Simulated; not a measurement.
## How the functional moves the response of MgTe (F-43m) (r²SCAN, LDA and PBEsol)

```yaml
crystal:
  lattice:
    - [0.00000, 3.23200, 3.23200]
    - [3.23200, 0.00000, 3.23200]
    - [3.23200, 3.23200, 0.00000]
  atoms:
    - { symbol: Mg, position: [0.00000, 0.00000, 0.00000] }
    - { symbol: Te, position: [0.25000, 0.25000, 0.25000] }
```

This cell (33.76 Å³ an atom) was relaxed by PAW under r²SCAN, and each functional gets its own cell relaxed so. Quantity: harmonic phonons by finite displacements (no LO-TO term; negative means unstable), on a 2×2×2 q mesh. The structure is a database entry and needn't be the stable phase.

Runs: (1) r²SCAN, all-electron LAPW, scalar-relativistic; k mesh 6×6×6, fixed occupations, basis error target 1 meV/atom. (2) LDA, all-electron LAPW, scalar-relativistic; k mesh 6×6×6, fixed occupations, basis error target 1 meV/atom. (3) PBEsol, all-electron LAPW, scalar-relativistic; k mesh 6×6×6, fixed occupations, basis error target 0.5 meV/atom.

Under r²SCAN: highest mode = 285 cm⁻¹, lowest at L = 41.5 cm⁻¹, lowest at X = 58.8 cm⁻¹, highest at Γ = 239 cm⁻¹.

Task: Which way does LDA move the volume, and by how much?

Result: a = 6.370 Å, 32.32 Å³ an atom: 4.3 % smaller.

Task: What does LDA give for these quantities?

Result: 

| quantity | r²SCAN | LDA | change |
| --- | --- | --- | --- |
| highest mode | 285 cm⁻¹ | 286 cm⁻¹ | under 1 % |
| lowest at L | 41.5 cm⁻¹ | 36.3 cm⁻¹ | -13 % |
| lowest at X | 58.8 cm⁻¹ | 50.7 cm⁻¹ | -14 % |
| highest at Γ | 239 cm⁻¹ | 245 cm⁻¹ | +3 % |

Task: Which way does PBEsol move the volume, and by how much?

Result: a = 6.439 Å, 33.37 Å³ an atom: 1.2 % smaller.

Task: What does PBEsol give for these quantities?

Result: 

```csv
quantity,r²SCAN,PBEsol,change
highest mode,285 cm⁻¹,280 cm⁻¹,-2 %
lowest at L,41.5 cm⁻¹,36.2 cm⁻¹,-13 %
lowest at X,58.8 cm⁻¹,50.5 cm⁻¹,-14 %
highest at Γ,239 cm⁻¹,238 cm⁻¹,under 1 %
```

Limits of these numbers: this zinc-blende form is metastable at ambient conditions.

Wall times, where recorded: r2SCAN phonon run, 2.3 min on 2 threads of Intel Xeon 6975P-C (Granite Rapids); LDA phonon run, 3 min on 2 threads of Arm Neoverse V2; PBEsol phonon run, 4.2 min on 2 threads of Arm Neoverse V2. Launch command: `dft run input.yaml --threads 2 --pin off --max-ram 5120MiB --backend cpu --events-out ev --progress --plain --runs-dir out`. This isn't a like-for-like benchmark. The hosts were shared with other jobs. The program was a development build.
